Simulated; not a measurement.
TaRu:

```
Ta Ru
1.0
     3.05300    0.00000    0.00000
     0.00000    3.05300    0.00000
     0.00000    0.00000    3.38900
Ta Ru
1 1
Cartesian
  1.5265 1.5265 1.6945
  0.0000 0.0000 0.0000
```

| Quantity | Value |
| --- | --- |
| Program | unnamed code |
| Task | relaxation of cell and atoms |
| Functional | RPBE |
| Dispersion | D3(BJ) |
| Potentials or basis | all-electron LAPW, scalar-relativistic |
| Basis error allowed | 0.001 eV/atom |
| k mesh | 9 × 9 × 8 |
| Occupations | methfessel-paxton, width 0.1 eV |
| Spin | no spin polarisation |

At the start: volume 15.79 Å³/atom.

How do energy, volume and symmetry change on relaxing?

Over 6 steps the energy falls by 242.3 meV/atom and the volume is 13.86 Å³/atom (-12.2 %); space group P4/mmm (No. 123, to 0.05 Å).

Step by step:
```csv
step,energy change (eV),largest force (eV/Å),volume (Å³)
1,0.0000,0.0000,31.59
2,-0.4695,0.0000,27.17
3,-0.4838,0.0000,27.83
4,-0.4845,0.0000,27.73
5,-0.4845,0.0000,27.73
6,-0.4845,0.0000,27.73
```

Final structure:
```xyz
2
Lattice="2.9345 0.0000 0.0000 0.0000 2.9345 0.0000 0.0000 0.0000 3.2195" Properties=species:S:1:pos:R:3 pbc="T T T"
Ta    1.4673    1.4673    1.6098
Ru    0.0000    0.0000    0.0000
```

Caveat: the volume moved by -12 % from the deposited cell, more than functionals usually miss.

Cost: the RPBE+D3(BJ) cell relaxation behind this (2 atoms in its input) needed 2.9 min on one thread of Arm Neoverse V1, with a peak memory of 0.5 GiB. Command: `dft run input.yaml --threads 1 --pin off --max-ram 3072MiB --backend cpu --events-out ev --progress --plain --runs-dir out`. The host was shared, and the program was a development build.
